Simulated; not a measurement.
**LaGa6, one structure, two calculations**

Cell: a computed structure from the Materials Project (it need not be an observed phase), taken as it stands.

Space group P4/nbm:1 (No. 125); a = 6.0606, c = 7.6973 Å.

```csv
site,Wyckoff,site symmetry,x,y,z
La,2c,-42m,0.0000,0.5000,0.0000
Ga3,4g,4..,0.5000,0.5000,0.1609
Ga7,8m,..m,0.2175,0.7175,0.3441
```

One atom of each set is listed.

First run. Method: Kohn–Sham DFT, PBE, plane waves and PAW, scalar-relativistic, 420 eV cutoff, Γ-centred 5×5×4 k-points, Fermi–Dirac smearing 0.05 eV.

```tsv
site	V_zz (10²¹ V/m²)	η
La	-1.17	0.00
Ga3	0.28	0.00
Ga7	-9.06	0.47
```

Second run. The same atoms and settings, except that the functional is r2SCAN, the cutoff is 500 eV and the mesh is 6×6×5.

Question: Given the first result, estimate the second.

Answer: 

| site | V_zz | η | change of V_zz |
| --- | --- | --- | --- |
| La | -2.01 | 0.00 | -0.84 |
| Ga3 | 0.43 | 0.00 | +0.15 |
| Ga7 | -9.73 | 0.45 | -0.67 |

The largest change of V_zz is on La, from -1.17 to -2.01. In per cent, |V_zz| changes by +7 on Ga (all sites that start above 2).

Without spin–orbit coupling (the program notes it for La) the gradients can shift by some per cent, and by up to a factor of two, as the program warns.

Timing: of two timed runs behind this (inputs of 14 atoms), the shorter needed 19 s of wall time and the longer 52 s, on one thread of AMD EPYC 9R45 (Zen 5). Launch command: `dft run input.yaml --threads 1 --pin off --max-ram 2560MiB --backend cpu --events-out ev --progress --plain --runs-dir out`. The hosts were shared with other jobs. The program was a development build.
